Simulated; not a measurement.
**Ga: what the functional changes**

How much do pressure and electronic structure of Ga hang on the functional? The cell is held and solved under LDA, PBEsol, r²SCAN.

Computed with an electronic-structure code (DFT, scalar-relativistic, functionals as named in each step, unless a step's input says otherwise).

## Step 1: Starting point

The structure is orthorhombic, space group Cmcm (No. 63). Conventional cell: a = 2.900 Å, b = 8.130 Å, c = 3.170 Å, α = 90.00°, β = 90.00°, γ = 90.00°. Around Ga (site symmetry m2m) lie 8 Ga at 2.68 to 2.90 Å.

Structure file:

```
CELL_PARAMETERS angstrom
1.45000 -4.06500 0.00000
1.45000 4.06500 0.00000
0.00000 0.00000 3.17000
ATOMIC_POSITIONS crystal
Ga 0.86700 0.13300 0.25000
Ga 0.13300 0.86700 0.75000
```

Atoms are numbered in the order of the input: Ga1, Ga2.

## Step 2: LDA, LAPW

File input.yaml:

```yaml
crystal:
  lattice:
    - [1.45, -4.065, 0.0]
    - [1.45, 4.065, 0.0]
    - [0.0, 0.0, 3.17]
  atoms:
    - { symbol: Ga, position: [0.867, 0.133, 0.25] }
    - { symbol: Ga, position: [0.133, 0.867, 0.75] }
kpoints:
  mp_grid: { grid: [12, 12, 10] }
  band_path:
    path:
      - [0.0, 0.0, 0.0]
      - [-0.5, 0.5, 0.0]
      - [-0.2818093587, 0.7181906413, 0.0]
      - [0.2818093587, 0.2818093587, 0.0]
      - [0.0, 0.0, 0.0]
      - [0.0, 0.0, 0.5]
      - [0.2818093587, 0.2818093587, 0.5]
      - [-0.2818093587, 0.7181906413, 0.5]
      - [-0.5, 0.5, 0.5]
    npoints: 5
scf:
  occupations: { method: fermi_dirac, width: 0.08 }
hamiltonian:
  xc: lda
  pseudopotentials: { kind: all_electron, lapw: { basis_error: 0.001 } }
output:
  forces: true
  stress: true
  eigenvalues: true
```

## Step 3: LDA, PAW

input.yaml: that of step 2 with these lines changed.

```diff
@@ -26,3 +26,3 @@
   xc: lda
-  pseudopotentials: { kind: all_electron, lapw: { basis_error: 0.001 } }
+  pseudopotentials: { kind: paw }
 output:
@@ -31 +31,2 @@
   eigenvalues: true
+  efg: { contact_densities: true }
```

## Step 4: PBEsol, LAPW

input.yaml: that of step 3 with these lines changed.

```diff
@@ -25,4 +25,4 @@
 hamiltonian:
-  xc: lda
-  pseudopotentials: { kind: paw }
+  xc: pbesol
+  pseudopotentials: { kind: all_electron, lapw: { basis_error: 0.001 } }
 output:
@@ -31,2 +31 @@
   eigenvalues: true
-  efg: { contact_densities: true }
```

## Step 5: PBEsol, PAW

input.yaml: that of step 4 with these lines changed.

```diff
@@ -26,3 +26,3 @@
   xc: pbesol
-  pseudopotentials: { kind: all_electron, lapw: { basis_error: 0.001 } }
+  pseudopotentials: { kind: paw }
 output:
@@ -31 +31,2 @@
   eigenvalues: true
+  efg: { contact_densities: true }
```

## Step 6: r²SCAN, LAPW

input.yaml: that of step 5 with these lines changed.

```diff
@@ -25,4 +25,4 @@
 hamiltonian:
-  xc: pbesol
-  pseudopotentials: { kind: paw }
+  xc: r2scan
+  pseudopotentials: { kind: all_electron, lapw: { basis_error: 0.001 } }
 output:
@@ -31,2 +31 @@
   eigenvalues: true
-  efg: { contact_densities: true }
```

## Step 7: r²SCAN, PAW

input.yaml: that of step 6 with these lines changed.

```diff
@@ -26,3 +26,3 @@
   xc: r2scan
-  pseudopotentials: { kind: all_electron, lapw: { basis_error: 0.001 } }
+  pseudopotentials: { kind: paw }
 output:
@@ -31 +31,2 @@
   eigenvalues: true
+  efg: { contact_densities: true }
```

(Steps that only read results are left out.)

What does the calculation give? Wanted: pressure, LDA; pressure, PBEsol; pressure, r²SCAN.

**Answer**, as computed:

```
               quantity      value
   pressure, LDA (LAPW)  -3.79 GPa
pressure, PBEsol (LAPW)  -1.89 GPa
pressure, r²SCAN (LAPW)  -1.55 GPa
```

At the same cell the pressure rises in the order LDA (-3.8 GPa) < PBEsol (-1.9 GPa) < r²SCAN (-1.5 GPa) (LAPW): the lower it is, the smaller the cell that the functional wants. Over the pairs set side by side here (LDA, PBEsol, r²SCAN), PAW stays within 0.04 GPa of LAPW.

Cost: 6 timed runs behind this (inputs of 2 atoms) took 7.6 to 40 s of wall time each (median 24 s), on one thread (processor not recorded). The program was a development build.
